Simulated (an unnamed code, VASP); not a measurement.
BiSe in VASP and in the unnamed code

```
Bi Se
1.0
     0.00000    2.61226    2.61226
     2.61226    0.00000    2.61226
     2.61226    2.61226    0.00000
Bi Se
1 1
Direct
  0.00000 0.00000 0.00000
  0.50000 0.50000 0.50000
```

Alike in both runs: task relaxation of cell and atoms; functional PBE; k mesh 6 × 6 × 6; occupations gaussian, width 0.1 eV; no spin polarisation.

|  | VASP | unnamed code |
| --- | --- | --- |
| version | VASP 6.6.1 | unnamed code |
| potentials or method | VASP PAW PBE potentials, release 64 (Bi_d, Se) | scalar-relativistic, plane waves, PAW |
| plane-wave cutoff (eV) | 600 | 420 |
| valence electrons in the cell | 21 | 31 |

|  | VASP | unnamed code | unnamed code less VASP |
| --- | --- | --- | --- |
| gap on the k mesh at the Fermi level, each at its own relaxed structure (eV) | none | none | - |
| relaxed volume (Å³/atom) | 29.25 | 29.24 | -0.010 |
| relaxed cell length with the largest relative difference (Å) | 4.357 | 4.357 | -0.0005 |
| energy change over the relaxation (meV/atom) | -1919 | -1914 | +5.6 |

A gap of «none» marks a metal or a gap that the smearing closes. The two sets of potentials don't hold the same shells in valence.

Caveats: the volume moved by over 15 %; spin-orbit coupling is left out, which moves the levels of the heavy elements. Zero-point motion and thermal expansion aren't in these numbers. PBE usually gives volumes a little too large and moduli too small.
